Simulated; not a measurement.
**Property card for NbSb2**

Method: DFT r2SCAN, scalar-relativistic, plane waves, PAW.

Plane waves to 500 eV, a k mesh through Γ of 10×10×6 on the computed 6-atom cell and Gaussian smearing (0.10 eV); no spin polarisation.

The structure is relaxed at this level of theory with its symmetry kept.

```
CELL_PARAMETERS angstrom
5.14207 -1.83883 -0.00885
5.14207 1.83883 -0.00885
-4.20067 0.00000 7.27703
ATOMIC_POSITIONS crystal
Nb 0.15188 0.15188 0.19073
Nb 0.84812 0.84812 0.80927
Sb 0.40455 0.40455 0.10923
Sb 0.59545 0.59545 0.89077
Sb 0.85110 0.85110 0.46445
Sb 0.14890 0.14890 0.53555
```

```json
{"Space group": "C2/m (No. 12)", "Volume per atom": "22.91 Å³", "Formation energy from the elements' standard states (uncorrected)": "-0.319 eV/atom", "Generalised Kohn–Sham band gap": "none (metal)", "Density of states at the Fermi level": "0.57 states/eV per cell", "Löwdin character within 0.5 eV of the Fermi level": "Nb 4d 70 %, Sb 5p 25 %", "Bader charges (e)": "Nb (2 in the cell) 0.94, Sb (2 in the cell) -0.61, Sb (2 in the cell) -0.33"}
```

Spin-orbit coupling is left out, which matters for the bands of heavy elements.

Cost: 1 run of about 10 core-minutes, on Arm Neoverse V1 (shared hosts).